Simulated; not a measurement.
# ZnPd: a shear that moves c along a

An exercise on one series of results from a longer session: the logs are not shown, and one member is left open.

Computed with an electronic-structure code (DFT PBEsol, scalar-relativistic, plane waves, PAW, unless a step's input says otherwise).

2 further runs of the same task are left out: 2 set aside as unsound or not needed.

### Starting point

The structure is tetragonal, space group P4/mmm (No. 123). The conventional cell has a = 2.853 Å, b = 2.853 Å, c = 3.366 Å, α = 90.00°, β = 90.00°, γ = 90.00°. Around Zn (site symmetry 4/mmm) lie 8 Pd at 2.63 Å and 4 Zn at 2.85 Å. Around Pd (site symmetry 4/mmm) lie 8 Zn at 2.63 Å and 4 Pd at 2.85 Å.

As a file:

```cif
data_structure
_symmetry_space_group_name_H-M 'P 1'
_symmetry_Int_Tables_number 1
_cell_length_a 2.8530
_cell_length_b 2.8530
_cell_length_c 3.3665
_cell_angle_alpha 90.000
_cell_angle_beta 90.000
_cell_angle_gamma 90.000
_cell_volume 27.40
loop_
_atom_site_label
_atom_site_type_symbol
_atom_site_fract_x
_atom_site_fract_y
_atom_site_fract_z
_atom_site_occupancy
Zn1 Zn 0.50000 0.50000 0.50000 1
Pd1 Pd 0.00000 0.00000 0.00000 1
```

It goes back to an entry of the Materials Project, which need not be the stable form.

This cell was relaxed beforehand with the same method: volume 13.70 Å³/atom, gap on the mesh none (metal).

The unstrained cell was computed beforehand with the same settings: E(σ→0) = -10188.7184 eV for 2 atoms, gap none (metal).

The first run:

input.yaml

```yaml
crystal:
  lattice:
    - [2.8529690442, 0.0, 0.0]
    - [0.0, 2.8529690442, 0.0]
    - [0.0336647359, 0.0, 3.3664735935]
  atoms:
    - { symbol: Zn, position: [0.5, 0.5, 0.5] }
    - { symbol: Pd, position: [0.0, 0.0, 0.0] }
basis:
  ecutwfc: 420
kpoints:
  mp_grid: { grid: [14, 14, 12] }
hamiltonian:
  xc: pbesol
scf:
  occupations: { method: gaussian, width: 0.1 }
output:
  forces: true
  stress: true
  eigenvalues: true
```

Steps of the session up to this table: Strain +1.0 %; The cell strained by +2.0 %; Strain +3.0 %; At +4.0 %; At +6.0 %.

One of the session's tables, all rows but one given; the rest of the session is left out.

Lengths are those of the vectors of the cell that was run; stresses in GPa:

```
strain (%)  ΔE (meV/atom)
      +0.0            0.0
      +1.0            0.4
      +2.0            1.5
      +3.0              ?
      +4.0            6.1
      +6.0           13.9
```

**Question.** Estimate the row for strain (%) = +3.0.

Worked estimate for «ΔE (meV/atom)». A straight line through the neighbours (2.0, 1.5) and (4.0, 6.1) gives 1.5 + (6.1 − 1.5) × (3.0 − 2.0) / (4.0 − 2.0) = 3.8; a parabola fitted to 4 rows on both sides gives 3.4.

**Answer.** ΔE (meV/atom): 3.4. In «ΔE (meV/atom)» the line misses by +0.4 and the parabola by 0.0.

ΔE is over the unstrained cell. Stress in GPa, positive in compression, on the Cartesian axes of the input. 

Wall times with 2 atoms in the input: PBEsol single point (6 runs), 6.5 to 19 s each; PBEsol cell relaxation, 53 s. They ran on one thread (processor not recorded). The times give a sense of scale, and aren't a controlled comparison. The program was a development build.
